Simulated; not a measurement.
Input and command of a plane-wave DFT calculation:

```yaml
crystal:
  lattice:
    - [4.6750300392, 0.0, 0.0]
    - [-2.3375150196, 3.8462600385, 0.0]
    - [0.0, 0.0, 10.3860693588]
  atoms:
    - { symbol: Hg, position: [0.3089661482, 0.3089661482, 0.0] }
    - { symbol: Hg, position: [0.0, 0.6910338518, 0.6666666667] }
    - { symbol: Hg, position: [0.6910338518, 0.0, 0.3333333333] }
    - { symbol: Te, position: [0.4889075806, 0.4889075806, 0.5] }
    - { symbol: Te, position: [1.0, 0.5110924194, 0.1666666667] }
    - { symbol: Te, position: [0.5110924194, 0.0, 0.8333333333] }
basis:
  ecutwfc: 500
kpoints:
  mp_grid: { grid: [6, 6, 4] }
hamiltonian:
  xc: r2scan
scf:
  occupations: { method: gaussian, width: 0.05 }
output:
  forces: true
  stress: true
  eigenvalues: true
```

```bash
dft run input.yaml --threads 1 --pin off --max-ram 2560MiB --backend cpu --events-out ev --progress --plain --runs-dir out
```

Processor: Arm Neoverse V1, 1 thread, on a host shared with other jobs.

Problem. Estimate time, memory and problem size.

Solution. About 110 s on 1 thread of Arm Neoverse V1, with other jobs on the host, peak memory 1 GiB. It solves 65 bands at 47 k points (the mesh reduced by the symmetry that the task leaves, which can be less than the crystal's) with about 4739 plane waves, in 7 SCF iterations.
